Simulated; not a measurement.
Ca, fcc: geometry optimisation

Computed with DFT, r2SCAN, plane waves (500 eV) with PAW, scalar-relativistic. The PAW files were generated under PBE, with cores re-solved for the functional.

k-point mesh 10×10×10, Fermi-Dirac smearing 0.1 eV, no spin polarisation. Cell and atoms relax.

Starting structure:

```xyz
1
Lattice="0.0000 2.7942 2.7942 2.7942 0.0000 2.7942 2.7942 2.7942 0.0000" Properties=species:S:1:pos:R:3 pbc="T T T"
Ca    0.0000    0.0000    0.0000
```

Q: The pressure at the start is -0.2 GPa. By how much does the volume change?

A: From 43.63 to 43.13 Å³ per atom, -1.1 %. The final cell has a = 5.567 Å.

Q: How much energy does the relaxation gain?

A: 0.3 meV per atom.

Time and hardware: the r2SCAN relaxation behind this needed 18 s on one thread (processor not recorded). The program was a development build.
